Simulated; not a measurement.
**EuCd2P2: relaxation of cell and atoms with revPBE**

Crystal: EuCd2P2.

```
Eu Cd P
1.0
     4.33973    0.00000    0.00000
    -2.16986    3.75832    0.00000
     0.00000    0.00000    7.13262
Eu Cd P
1 2 2
Cartesian
  0.0000 0.0000 0.0000
  0.0000 2.5055 4.5535
  2.1699 1.2528 2.5791
  0.0000 2.5055 1.7620
  2.1699 1.2528 5.3707
```

The cell is a database's computed one.

```yaml
Program: an electronic-structure code
Task: relaxation of cell and atoms
Functional: revPBE
Potentials_or_basis: built-in PAW
Cutoff: "420 eV (not typed: the program's choice for these potentials)"
k_mesh: 7 × 7 × 4
Occupations: fermi-dirac, width 0.05 eV
Spin: collinear spin, ferromagnetic start
Starting_moments: "[7.0, 0.0, 0.0, 0.0, 0.0] μB"
```

```
Relaxed volume                         : 24.08 Å³/atom
Relaxed cell                           : a = 4.401 Å, b = 4.401 Å, c = 7.178 Å, α = 90.00°, β = 90.00°, γ = 120.00°
Space group after relaxing (to 0.05 Å) : P-3m1 (No. 164)
Energy gained by relaxing              : 5.8 meV/atom
Ionic steps                            : 6
Pressure after relaxing                : 0.0 GPa
Net moment                             : 6.97 μB per cell
Absolute moment                        : 7.10 μB per cell
Site moments                           : Eu +6.79; Cd +0.00; P -0.02 μB
```

Forces on the atoms (eV/Å):
```
Eu   0.000  0.000  0.000
Cd   0.000  0.000  0.001
Cd   0.000  0.000 -0.001
P    0.000  0.000  0.002
P    0.000  0.000 -0.002
```

Step by step:
| step | energy change (eV) | largest force (eV/Å) | volume (Å³) |
| --- | --- | --- | --- |
| 1 | 0.0000 | 0.1655 | 116.33 |
| 2 | -0.0202 | 0.1130 | 121.75 |
| 3 | -0.0274 | 0.0260 | 120.56 |
| 4 | -0.0277 | 0.0084 | 120.36 |
| 5 | -0.0278 | 0.0022 | 120.41 |
| 6 | -0.0292 | 0.0024 | 120.41 |

Final structure:
```
CELL_PARAMETERS angstrom
4.40094 0.00000 0.00000
-2.20047 3.81133 0.00000
0.00000 0.00000 7.17835
ATOMIC_POSITIONS crystal
Eu 0.00000 0.00000 0.00000
Cd 0.33333 0.66667 0.63889
Cd 0.66667 0.33333 0.36111
P 0.33333 0.66667 0.24514
P 0.66667 0.33333 0.75486
```

Run time: 28 s on 2 threads of AMD EPYC 9R14 (Zen 4) (shared host), peak memory 0.64 GiB.

Caveat: the plane-wave basis is chosen anew once the cell has moved, so the energies of steps on either side of that aren't comparable; a cell with one magnetic atom can't hold antiferromagnetic order, which such compounds often take; without U or exact exchange the f levels are misplaced, which can close gaps and shift moments and volumes; the PAW data sets come from PBE, with cores solved anew for the run's functional, which leaves a small shift of forces and pressure. The state reached can hang on the start; a lower one may exist.
